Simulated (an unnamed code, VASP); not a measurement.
**Cross-check of InP between VASP and the unnamed code**

Wanted: the spread between two codes on one cell, functional and k mesh. The cell is taken from a series of runs on this material, whose earlier steps may have relaxed, scaled, displaced or heated it; both programs get it as it stands.

Calculated with the unnamed code; plane waves, with VASP 6.6.1 beside it; LDA.

### Step 1. The starting structure

The structure is orthorhombic, space group Imm2 (No. 44). Conventional cell: a = 4.038 Å, b = 4.122 Å, c = 5.890 Å, α = 90.00°, β = 90.00°, γ = 90.00°. P has 4 In at 2.51 to 2.52 Å nearest. Nearest to In lie 4 P at 2.51 to 2.52 Å. Farther neighbours are not listed.

Structure file:

```xyz
2
Lattice="-0.0298 2.8850 2.9450 2.8850 -0.0298 2.9450 2.8552 2.8552 0.0000" Properties=species:S:1:pos:R:3 pbc="T T T"
P     4.2828    4.2828    4.4068
In    2.8552    2.8552    0.0106
```

### Step 2. VASP: zone-centre phonons, LDA

Second derivatives magnify differences that forces hide, and they need a tight electronic threshold.

Lines of VASP's logs that name or quote its potential files are left out.

Input file INCAR:

```
SYSTEM = InP
PREC = Accurate
ENCUT = 500
EDIFF = 1E-08
NELM = 120
ISMEAR = 0
SIGMA = 0.01
LREAL = .FALSE.
ALGO = Normal
GGA = PW92
NBANDS = 15
LORBIT = 11
LWAVE = .FALSE.
LCHARG = .FALSE.
ISIF = 2
IBRION = 8
LASPH = .TRUE.
GGA_COMPAT = .FALSE.
EFERMI = MIDGAP
KPAR = 2
```

Input file POSCAR:

```
InP
1.0
   -0.0297881892      2.8850090057      2.9449671832
    2.8850090057     -0.0297881892      2.9449671832
    2.8552208165      2.8552208165      0.0000000000
P In
1 1
Direct
    0.7481996272      0.7481996272      0.7518003728
    0.0018003728      0.0018003728      0.9981996272
```

Input file KPOINTS:

```
Automatic mesh
0
Gamma
20 20 20
0 0 0
```

The projector-augmented-wave data sets are P and In_d (LDA family, release 64).

On the command line:

```bash
> mpirun -np 2 vasp_std
```

Numbers of over 12 decimals in the logs are rounded to 6 here.

What it wrote:

```text
[banner, memory and clock lines left out]
running    2 mpi-ranks, on    1 nodes
 distrk:  each k-point on    1 cores,    2 groups
 distr:  one band on    1 cores,    1 groups

 POSCAR found type information on POSCAR P In
 POSCAR found :  2 types and       2 ions
|                                                                             |
|               ----> ADVICE to this user running VASP <----                  |
|                                                                             |
|     You enforced a specific xc type in the INCAR file but a different       |
|     [... a line on the potential file left out ...]
|     I HOPE YOU KNOW WHAT YOU ARE DOING!                                     |
|                                                                             |

 LDA part: xc-table for (Slater(with rela. corr.)+PW92), standard interpolation
 POSCAR, INCAR and KPOINTS ok, starting setup
 FFT: planning ... GRIDC
 FFT: planning ... GRID_SOFT
 FFT: planning ... GRID
 WAVECAR not read
 entering main loop
       N       E                     dE             d eps       ncg     rms          rms(c)
DAV:   1     0.111487115230E+03    0.11149E+03   -0.83099E+03 35151   0.131E+03
DAV:   2    -0.236267167426E+01   -0.11385E+03   -0.10929E+03 38025   0.308E+02
DAV:   3    -0.989959041636E+01   -0.75369E+01   -0.74944E+01 45557   0.799E+01
DAV:   4    -0.101022944469E+02   -0.20270E+00   -0.20262E+00 44096   0.142E+01
DAV:   5    -0.101119365223E+02   -0.96421E-02   -0.96418E-02 53418   0.267E+00    0.605E+00
DAV:   6    -0.971233611621E+01    0.39960E+00   -0.61579E-01 55968   0.137E+01    0.362E+00
DAV:   7    -0.966823673044E+01    0.44099E-01   -0.15702E-01 49993   0.337E+00    0.120E+00
DAV:   8    -0.966303108222E+01    0.52056E-02   -0.14341E-02 46555   0.147E+00    0.415E-01
DAV:   9    -0.966277845348E+01    0.25263E-03   -0.11409E-03 48712   0.402E-01    0.188E-01
DAV:  10    -0.966280858913E+01   -0.30136E-04   -0.16043E-04 55409   0.160E-01    0.115E-01
DAV:  11    -0.966281183921E+01   -0.32501E-05   -0.31697E-05 55487   0.896E-02    0.700E-02
DAV:  12    -0.966280937240E+01    0.24668E-05   -0.54425E-06 44983   0.206E-02    0.122E-02
DAV:  13    -0.966280935444E+01    0.17963E-07   -0.46708E-07 44626   0.381E-03    0.999E-03
DAV:  14    -0.966280933778E+01    0.16657E-07   -0.26649E-08 45249   0.247E-03    0.406E-03
DAV:  15    -0.966280932409E+01    0.13697E-07   -0.39886E-08 44493   0.221E-03    0.701E-04
DAV:  16    -0.966280932431E+01   -0.22806E-09   -0.21958E-09 25323   0.305E-04
   1 F= -.96628093E+01 E0= -.96628093E+01  d E =0.000000E+00
 Linear response reoptimize wavefunctions to high precision
DAV:   1    -0.966280932436E+01   -0.48431E-10   -0.22983E-10 28410   0.118E-04
 Linear response DOF=           4
 Linear response progress:
  Degree of freedom:   1/  4
       N       E                     dE             d eps       ncg     rms          rms(c)
RMM:   1    -0.504675966009E-01   -0.50468E-01    0.32205E-02256441   0.185E+00
RMM:   2    -0.482616317887E-01    0.22060E-02   -0.37208E-04194093   0.668E-01    0.153E-01
RMM:   3    -0.488438538489E-01   -0.58222E-03   -0.15657E-03223181   0.283E-01    0.587E-02
RMM:   4    -0.490933739530E-01   -0.24952E-03   -0.18580E-04226552   0.104E-01    0.180E-02
RMM:   5    -0.491268448038E-01   -0.33471E-04   -0.18917E-05238901   0.335E-02    0.108E-02
RMM:   6    -0.491180671171E-01    0.87777E-05   -0.33133E-06234416   0.112E-02    0.400E-03
RMM:   7    -0.491179414260E-01    0.12569E-06   -0.34703E-07235509   0.404E-03    0.175E-03
RMM:   8    -0.491205787288E-01   -0.26373E-05   -0.10032E-07238177   0.156E-03    0.413E-04
RMM:   9    -0.491207255952E-01   -0.14687E-06    0.49172E-07260961   0.522E-04    0.228E-04
RMM:  10    -0.491207507925E-01   -0.25197E-07    0.21421E-07243179   0.214E-04    0.744E-05
RMM:  11    -0.491208423049E-01   -0.91512E-07   -0.13637E-08251394   0.939E-05    0.469E-05
RMM:  12    -0.491208422776E-01    0.27260E-10   -0.96530E-09252587   0.391E-05    0.513E-05
 first order change of Fermi-energy   0.11361E-03
 force on displaced ion       1 direction 1 :  -8.341  -0.060  -0.000
 Linear response progress:
  Degree of freedom:   2/  4
       N       E                     dE             d eps       ncg     rms          rms(c)
RMM:   1    -0.505726083664E-01   -0.50573E-01    0.33537E-02 74087   0.188E+00
RMM:   2    -0.483778832497E-01    0.21947E-02   -0.34582E-04 56974   0.667E-01    0.156E-01
RMM:   3    -0.489805506693E-01   -0.60267E-03   -0.15887E-03 64678   0.283E-01    0.604E-02
RMM:   4    -0.492401209893E-01   -0.25957E-03   -0.19198E-04 65734   0.107E-01    0.180E-02
RMM:   5    -0.492689781205E-01   -0.28857E-04   -0.18418E-05 69206   0.334E-02    0.110E-02
RMM:   6    -0.492594557658E-01    0.95224E-05   -0.38020E-06 67790   0.116E-02    0.406E-03
RMM:   7    -0.492599784990E-01   -0.52273E-06   -0.40213E-07 67967   0.415E-03    0.188E-03
RMM:   8    -0.492627578830E-01   -0.27794E-05   -0.74349E-08 67647   0.158E-03    0.508E-04
RMM:   9    -0.492628549721E-01   -0.97089E-07    0.40810E-07 75550   0.537E-04    0.244E-04
RMM:  10    -0.492629123734E-01   -0.57401E-07    0.22301E-07 70495   0.220E-04    0.618E-05
RMM:  11    -0.492629828489E-01   -0.70476E-07   -0.36794E-08 73662   0.933E-05    0.292E-05
RMM:  12    -0.492629843327E-01   -0.14838E-08   -0.51465E-09 71010   0.392E-05    0.237E-05
 first order change of Fermi-energy  -0.85974E+00
 force on displaced ion       1 direction 3 :   0.000   0.000  -8.516
 Linear response progress:
  Degree of freedom:   3/  4
       N       E                     dE             d eps       ncg     rms          rms(c)
RMM:   1    -0.234395046796E+00   -0.23440E+00   -0.61197E-02161858   0.511E+00
RMM:   2    -0.237026318464E+00   -0.26313E-02   -0.15143E-02204700   0.111E+00    0.926E-02
RMM:   3    -0.237027671310E+00   -0.13528E-05   -0.17569E-03225371   0.344E-01    0.482E-02
RMM:   4    -0.236849848587E+00    0.17782E-03   -0.17278E-04229341   0.118E-01    0.236E-02
RMM:   5    -0.236819096512E+00    0.30752E-04   -0.26269E-05236901   0.426E-02    0.815E-03
RMM:   6    -0.236825230152E+00   -0.61336E-05   -0.39781E-06241108   0.151E-02    0.233E-03
RMM:   7    -0.236836779785E+00   -0.11550E-04    0.21819E-08241187   0.458E-03    0.760E-04
RMM:   8    -0.236834729312E+00    0.20505E-05   -0.14800E-07239773   0.195E-03    0.392E-04
RMM:   9    -0.236833159528E+00    0.15698E-05    0.71339E-09241990   0.907E-04    0.141E-04
RMM:  10    -0.236833674925E+00   -0.51540E-06    0.15578E-07237673   0.438E-04    0.118E-04
RMM:  11    -0.236833645499E+00    0.29426E-07    0.10216E-07255312   0.223E-04    0.834E-05
RMM:  12    -0.236833692822E+00   -0.47324E-07    0.10327E-07249490   0.132E-04    0.867E-05
RMM:  13    -0.236833687130E+00    0.56926E-08    0.69731E-08243241   0.853E-05    0.194E-05
 first order change of Fermi-energy  -0.23737E-04
 force on displaced ion       2 direction 1 :  -8.365  -0.060  -0.000
 Linear response progress:
  Degree of freedom:   4/  4
       N       E                     dE             d eps       ncg     rms          rms(c)
RMM:   1    -0.234624350264E+00   -0.23462E+00   -0.65715E-02 47118   0.507E+00
RMM:   2    -0.237187407635E+00   -0.25631E-02   -0.14998E-02 59536   0.110E+00    0.945E-02
RMM:   3    -0.237193288901E+00   -0.58813E-05   -0.17174E-03 65337   0.341E-01    0.499E-02
RMM:   4    -0.237020146007E+00    0.17314E-03   -0.17233E-04 66485   0.118E-01    0.236E-02
RMM:   5    -0.236995319147E+00    0.24827E-04   -0.28656E-05 68857   0.430E-02    0.811E-03
RMM:   6    -0.237004213751E+00   -0.88946E-05   -0.51514E-06 70076   0.150E-02    0.245E-03
RMM:   7    -0.237015660716E+00   -0.11447E-04   -0.12019E-06 69567   0.464E-03    0.810E-04
RMM:   8    -0.237013173411E+00    0.24873E-05   -0.32766E-07 69161   0.200E-03    0.360E-04
RMM:   9    -0.237011901121E+00    0.12723E-05   -0.23880E-07 70224   0.936E-04    0.104E-04
RMM:  10    -0.237012496136E+00   -0.59501E-06    0.75133E-08 67327   0.464E-04    0.105E-04
RMM:  11    -0.237012471866E+00    0.24270E-07    0.48740E-08 73577   0.236E-04    0.672E-05
RMM:  12    -0.237012537414E+00   -0.65548E-07    0.36291E-08 72199   0.135E-04    0.859E-05
RMM:  13    -0.237012520602E+00    0.16812E-07    0.21529E-08 68655   0.875E-05    0.127E-05
RMM:  14    -0.237012567732E+00   -0.47130E-07    0.18191E-08 70438   0.609E-05    0.786E-06
RMM:  15    -0.237012569832E+00   -0.21005E-08    0.99685E-09 72686   0.465E-05    0.129E-05
 first order change of Fermi-energy   0.86059E+00
 force on displaced ion       2 direction 3 :  -0.000  -0.000  -8.532
 Linear response finished
```

Hardware: 2 MPI ranks of Intel Xeon Platinum 8488C (Sapphire Rapids), shared host.

OUTCAR, selected parts (step 2):

```text
ion  position               nearest neighbor table
   1  0.748  0.748  0.752-   2 2.51   2 2.51   2 2.52   2 2.52
   2  0.002  0.002  0.998-   1 2.51   1 2.51   1 2.52   1 2.52

  LATTYP: Found a body centered orthorhombic cell.
 ALAT       =     4.0378920023
 B/A-ratio  =     1.0208657691
 C/A-ratio  =     1.4586656511

 Subroutine GETGRP returns: Found  4 space group operations
 (whereof  4 operations were pure point group operations)

The static configuration has the point symmetry C_2v.

 Found   1166 irreducible k-points:

   k-points           NKPTS =   1166   k-points in BZ     NKDIM =   1166   number of bands    NBANDS=     15

   dimension x,y,z NGX =    30 NGY =   30 NGZ =   30
   dimension x,y,z NGXF=    60 NGYF=   60 NGZF=   60

   ENCUT  =  500.0 eV  36.75 Ry    6.06 a.u.   7.52  7.52  7.36*2*pi/ulx,y,z

   NELECT =      18.0000    total number of electrons

 k-points in reciprocal lattice and weights: Automatic mesh
   0.00000000  0.00000000  0.00000000       0.000
   0.05000000  0.00000000  0.00000000       0.001
   0.10000000  0.00000000  0.00000000       0.001
   0.15000000  0.00000000  0.00000000       0.001
   0.20000000  0.00000000  0.00000000       0.001
   0.25000000  0.00000000  0.00000000       0.001
   0.30000000  0.00000000  0.00000000       0.001
   0.35000000  0.00000000  0.00000000       0.001
   0.40000000  0.00000000  0.00000000       0.001
[...]
0.25000000  0.25000000  0.50000000       0.000
  -0.25000000  0.25000000  0.50000000       0.000

 average (electrostatic) potential at core
       1 -83.7450       2 -94.9824

  Total        0.2927514      0.2927514      0.0029119      0.2926780      0.0000000      0.0000000
  in kB        9.5686593      9.5686593      0.0951763      9.5662592      0.0000000      0.0000000
  external PRESSURE =       6.4108316 kB  Pullay stress =       0.0000000 kB

  energy-cutoff  :      500.00
  volume of cell :       49.02
      direct lattice vectors                 reciprocal lattice vectors
    -0.029788189  2.885009006  2.944967183    -0.171538521  0.171538521  0.169781179
     2.885009006 -0.029788189  2.944967183     0.171538521 -0.171538521  0.169781179
     2.855220817  2.855220817  0.000000000     0.175117804  0.175117804 -0.169781179

 POSITION                                       TOTAL-FORCE (eV/Angst)
 -----------------------------------------------------------------------------------
      4.28283      4.28283      4.40685         0.000000      0.000000      0.000680
      2.85522      2.85522      0.01060         0.000000      0.000000     -0.000680
 -----------------------------------------------------------------------------------
    total drift:                               -0.000000     -0.000000     -0.000092

 Eigenvectors and eigenvalues of the dynamical matrix
 ----------------------------------------------------

   1 f  =    9.238837 THz    58.049324 2PiTHz  308.174428 cm-1    38.208742 meV
             X         Y         Z           dx          dy          dz
      4.282831  4.282831  4.406847     0.000000    0.000000    0.887266
      2.855221  2.855221  0.010604    -0.000000   -0.000000   -0.461258

   2 f  =    9.177289 THz    57.662607 2PiTHz  306.121410 cm-1    37.954201 meV
             X         Y         Z           dx          dy          dz
      4.282831  4.282831  4.406847    -0.627319   -0.627319    0.000000
      2.855221  2.855221  0.010604     0.326298    0.326298   -0.000000

   3 f  =    9.111452 THz    57.248944 2PiTHz  303.925337 cm-1    37.681922 meV
             X         Y         Z           dx          dy          dz
      4.282831  4.282831  4.406847     0.627323   -0.627323    0.000000
      2.855221  2.855221  0.010604    -0.326290    0.326290   -0.000000

   4 f/i=    0.003478 THz     0.021852 2PiTHz    0.116010 cm-1     0.014383 meV
             X         Y         Z           dx          dy          dz
      4.282831  4.282831  4.406847     0.000000   -0.000000   -0.461258
      2.855221  2.855221  0.010604     0.000000   -0.000000   -0.887266

   5 f/i=    0.005348 THz     0.033604 2PiTHz    0.178400 cm-1     0.022119 meV
             X         Y         Z           dx          dy          dz
      4.282831  4.282831  4.406847    -0.326290    0.326290   -0.000000
      2.855221  2.855221  0.010604    -0.627323    0.627323   -0.000000

   6 f/i=    0.005503 THz     0.034579 2PiTHz    0.183572 cm-1     0.022760 meV
             X         Y         Z           dx          dy          dz
      4.282831  4.282831  4.406847    -0.326298   -0.326298    0.000000
      2.855221  2.855221  0.010604    -0.627319   -0.627319    0.000000

 ELASTIC MODULI CONTR FROM IONIC RELAXATION (kBar)
 Direction    XX          YY          ZZ          XY          YZ          ZX
 --------------------------------------------------------------------------------
 XX          -0.5163     -0.5163     -0.8902    -11.9177     -0.0000     -0.0000
 YY          -0.5163     -0.5163     -0.8902    -11.9177     -0.0000     -0.0000
 ZZ          -0.8902     -0.8902     -1.5346    -20.5459     -0.0000     -0.0000
 XY         -11.9177    -11.9177    -20.5459   -275.0729     -0.0000     -0.0000
 YZ          -0.0000     -0.0000     -0.0000     -0.0000   -277.5911    -18.8888
 ZX          -0.0000     -0.0000     -0.0000     -0.0000    -18.8888   -264.3040
 --------------------------------------------------------------------------------
```

[end of part 1 of 2]

[Lines on the potential files, build, host, timing and source positions are cut from VASP's logs without a mark.]

[Logs are printed without paths, hosts, clocks, repeated set-up lines and the standing remarks that a program may print on its own settings, such as how far it seeks lower states.]

[Hosts, paths, dates, database ids (printed as entryN), source tags and the programs' standing remarks are cut or masked in the printed files.]

[VASP runs that did not converge can be left out without a line of their own.]
